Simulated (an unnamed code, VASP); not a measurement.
One calculation of Cr, two programs

File INCAR:

```
PREC = Accurate ; ENCUT = 520
EDIFF = 1E-8 ; ISMEAR = 0
SIGMA = 0.05 ; LREAL = F
LASPH = T ; NELM = 60
ALGO = Fast ; ISIF = 2
LWAVE = F ; LCHARG = F
LEFG = T ; NBANDS = 12
```

Contents of KPOINTS:

```
Automatic mesh
0
Gamma
  22 22 22
```

File POSCAR:

```
Cr
1.0
   -1.4419500000      1.4419500000      1.4419500000
    1.4419500000     -1.4419500000      1.4419500000
    1.4419500000      1.4419500000     -1.4419500000
Cr
1
Direct
    0.0000000000      0.0000000000      0.0000000000
```

Input for the unnamed code:

```yaml
crystal:
  lattice:
    - [-1.44195, 1.44195, 1.44195]
    - [1.44195, -1.44195, 1.44195]
    - [1.44195, 1.44195, -1.44195]
  atoms:
    - { symbol: Cr, position: [0.0, 0.0, 0.0] }
basis:
  ecutwfc: 420
  ecutrho_ratio: 4
kpoints:
  mp_grid: { grid: [22, 22, 22] }
hamiltonian:
  xc: lda
scf:
  occupations: { method: gaussian, width: 0.05 }
output:
  forces: true
  stress: true
  eigenvalues: true
  populations: true
  efg: { contact_densities: true, quadrupole_moments_barn: { Cr: -0.15 } }
```

Alike in both runs: task electric field gradients; functional LDA; k mesh 22 × 22 × 22; occupations gaussian, width 0.05 eV; no spin polarisation.

```csv
,VASP,unnamed code
version,VASP 6.6.1,unnamed code
potentials or method,"VASP PAW LDA potentials, release 64 (Cr_pv)","scalar-relativistic, plane waves, PAW"
plane-wave cutoff (eV),520,420
valence electrons in the cell,12,14
```

```tsv
	VASP	unnamed code	unnamed code less VASP
gap on the k mesh at the Fermi level (eV)	none	none	-
pressure (GPa)	-24.5	-24.5	+0.05
Vzz of the field gradient on the site that differs most (V/Å²)	0.0	0.0	+0.01
```

A gap of «none» marks a metal or a gap that the smearing closes. The two sets of potentials don't hold the same shells in valence.

Caveats: so large a pressure means that the cell lies far from this level's equilibrium, or that cutoff or potentials fall short (VASP); the run has no spin polarisation. Spin polarisation is off, so any magnetic state and its effect on volume and gap are missing.

How long it took:

- unnamed code: 3.3 s of wall time on 1 thread of an Arm Neoverse V2, started by `dft run input.yaml --threads 1 --pin off --max-ram 2560MiB --backend cpu --events-out ev --progress --plain --runs-dir out`.

Each time is that of a single run on a shared host, so it is rough. A time includes anything else that the run computed. The unnamed code was a development build.
